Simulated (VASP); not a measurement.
The system is Sr3SnO.

```
CELL_PARAMETERS angstrom
5.12000 0.00000 0.00000
0.00000 5.12000 0.00000
0.00000 0.00000 5.12000
ATOMIC_POSITIONS crystal
Sn 0.00000 0.00000 0.00000
Sr 0.50000 0.50000 0.00000
Sr 0.50000 0.00000 0.50000
Sr 0.00000 0.50000 0.50000
O 0.50000 0.50000 0.50000
```

```yaml
Program: VASP 6.6.1
Task: relaxation of cell and atoms
Functional: PBEsol
Dispersion: D3
Potentials_or_basis: VASP PAW PBE potentials, release 64 (Sn_d, Sr_sv, O)
Cutoff: 600 eV
k_mesh: 5 × 5 × 5
Occupations: fermi-dirac, width 0.05 eV
Spin: no spin polarisation
```

At the start: pressure -1.7 GPa; volume 26.84 Å³/atom.

How do energy, volume and symmetry change on relaxing?

Over 3 steps the energy falls by 5.3 meV/atom and the volume is 25.89 Å³/atom (-3.6 %); space group Pm-3m (No. 221, to 0.05 Å).

Step by step:
```tsv
step	energy change (eV)	largest force (eV/Å)	pressure (GPa)	volume (Å³)
1	0.0000	0.0000	-1.70	134.22
2	-0.0257	0.0000	0.27	128.76
3	-0.0263	0.0000	0.00	129.43
```

Final structure:
```yaml
crystal:
  lattice:
    - [5.05842, 0.00000, 0.00000]
    - [0.00000, 5.05842, 0.00000]
    - [0.00000, 0.00000, 5.05842]
  atoms:
    - { symbol: Sn, position: [0.00000, 0.00000, 0.00000] }
    - { symbol: Sr, position: [0.50000, 0.50000, 0.00000] }
    - { symbol: Sr, position: [0.50000, 0.00000, 0.50000] }
    - { symbol: Sr, position: [0.00000, 0.50000, 0.50000] }
    - { symbol: O, position: [0.50000, 0.50000, 0.50000] }
```

Caveat: the PAW data sets were made with another functional, which shifts forces and pressure a little; pairwise dispersion overbinds metals, which lowers pressure and volume.

The PBEsol+D3 cell relaxation behind this (5 atoms in its input) took 72 s of wall time on one MPI rank of Intel Xeon 6975P-C (Granite Rapids). Command: `mpirun -np 1 vasp_std > vasp.out`. The host was shared with other jobs.
